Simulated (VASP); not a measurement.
The system is SiO2.

```
CELL_PARAMETERS angstrom
4.91656 0.00000 0.00000
-2.45828 4.25786 0.00000
0.00000 0.00000 5.43163
ATOMIC_POSITIONS crystal
Si 0.46880 0.00000 0.66667
Si 0.53120 0.53120 0.00000
Si 0.00000 0.46880 0.33333
O 0.73144 0.14454 0.45218
O 0.85546 0.58690 0.11885
O 0.41310 0.26856 0.78551
O 0.26856 0.41310 0.21449
O 0.58690 0.85546 0.88115
O 0.14454 0.73144 0.54782
```

The cell comes from a database or a generator and needn't be the stable form of this composition.

Base run:

```yaml
Program: VASP 6.6.1
Functional: TB-mBJ
Potentials_or_basis: VASP PAW PBE potentials, release 64 (Si, O)
Cutoff: 520 eV
k_mesh: 6 × 6 × 6
Occupations: gaussian, width 0.02 eV
Spin: no spin polarisation
```

Its results: band gap on the k mesh 8.56 eV, indirect (least direct gap 8.78 eV).

The run is repeated on the same cell with these changes: functional from TB-mBJ to PBE; further incar settings from ALGO = Normal; EDIFF = 1e-07; NBANDS = 34 to ALGO = Fast; EDIFF = 1e-07; NBANDS = 34. What comes out?

Band gap on the k mesh 5.95 eV, indirect (least direct gap 6.25 eV).

Not every run made on this cell is shown here.

Wall-clock times with 9 atoms in the input: PBE band structure, 2.2 min; TB-mBJ band structure, 3.4 min. They ran on 2 MPI ranks of Intel Xeon 6975P-C (Granite Rapids). Launch command: `mpirun -np 2 vasp_std > vasp.out`. This isn't a like-for-like benchmark. The hosts were shared with other jobs, which can slow a run.
